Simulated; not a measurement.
Write a Python script for the Python package of the program (0.2.0) that makes a single point of FeCo (distorted cell). Level of theory: PBEsol, PAW, the default cutoff (420 eV here), 6×6×6 k-points, Gaussian smearing of 0.1 eV, collinear spin.

```
Fe Co
1.0
     2.83132   -0.05339   -0.00940
    -0.05339    2.86109    0.02920
    -0.00940    0.02920    2.83132
Fe Co
1 1
Cartesian
  1.4617 1.3088 1.2960
  -0.0030 0.0985 2.8013
```

Script `scf_feco.py`:
```python
"""Single point of FeCo with displaced atoms."""

import warnings

import dft as az
import numpy as np


def main() -> None:
    lattice = az.Lattice.of(
        [2.83132, -0.05339, -0.0094],
        [-0.05339, 2.86109, 0.0292],
        [-0.0094, 0.0292, 2.83132],
    )
    sites = [
        ("Fe", [0.52649, 0.46264, 0.45473]),
        ("Co", [0.00267, 0.02437, 0.98915]),
    ]
    system = az.Crystal(lattice=lattice)
    for symbol, position in sites:
        system = system.atom(symbol, position)
    system = system.moments(Fe=3.5, Co=2.5)

    # the calculation
    calc = (
        system.calculation()
        .pseudopotentials("paw")
        .functional("PBEsol")
        .occupations("gaussian", width=100 * az.meV)  # fractional filling near the Fermi level
        .kpoints(6, center="gamma")  # the mesh must be finer for metals
        .spin("collinear")  # spin-polarised run
        .stress()
    )
    with warnings.catch_warnings(record=True) as caught:
        warnings.simplefilter("always")
        out = calc.run(threads=1, pin="off")
    print("warnings raised:", sorted(w.category.__name__ for w in caught) or "none")
    r = out.report

    energy = r["free_energy_ev"]
    print("FeCo: {:.6f} eV = {:.6f} Ry = {:.6f} Ha".format(energy, energy / 13.605693, energy / 27.211386))
    print("Fermi level {:.4f} eV, {} k-points, {} symmetry operations".format(r["fermi_energy_ev"], r["n_kpoints"], r["n_symmetry_ops"]))

    print(f"net moment {r['magnetization_mub']:.3f} muB, absolute {r['absolute_magnetization_mub']:.3f} muB")
    for index, (site, m) in enumerate(zip(out.lattice.sites, r["site_moments_mub"])):
        print(f"  {index:2d} {site.symbol:2s} {m:7.3f}")

    # the stress is positive in compression
    stress = np.array(r["stress_gpa"])
    print(f"pressure {np.trace(stress) / 3:.3f} GPa")
    print("stress tensor, GPa, positive in compression")
    print(np.round(stress, 3) + 0.0)

    for term in (az.EnergyTerm.SMEARING, az.EnergyTerm.DISPERSION):
        print(f"F without {term.name.lower()}: {az.free_energy_without(r, term):.5f} eV")


if __name__ == "__main__":
    main()
```

Output of `python scf_feco.py`:
```text
warnings raised: ['DeckWarning', 'PlacementWarning']
FeCo: -9541.704986 eV = -701.302388 Ry = -350.651194 Ha
Fermi level 18.1404 eV, 112 k-points, 1 symmetry operations
net moment 4.602 muB, absolute 4.769 muB
   0 Fe   2.762
   1 Co   1.843
pressure -3.881 GPa
stress tensor, GPa, positive in compression
[[-3.005  3.531  0.168]
 [ 3.531 -5.788 -0.718]
 [ 0.168 -0.718 -2.848]]
F without smearing: -9541.69801 eV
F without dispersion: -9541.70499 eV
```

Absolute energies stand on the zero of these potentials, so only differences at equal settings mean something. A total without «per atom» is that of the cell as typed. Other magnetic orders than the one started from may lie lower. For a metal this k-point mesh is coarse: on a finer one energies can move by several to tens of meV an atom and pressures by half a GPa or more, differences at one mesh by less. An absolute Fermi energy rests on an arbitrary zero of the periodic potential and has no direct meaning. The cell is a database structure, distorted on purpose. It ran for 24 s on 1 thread of Arm Neoverse V1 (shared host), peak memory 0.49 GiB.
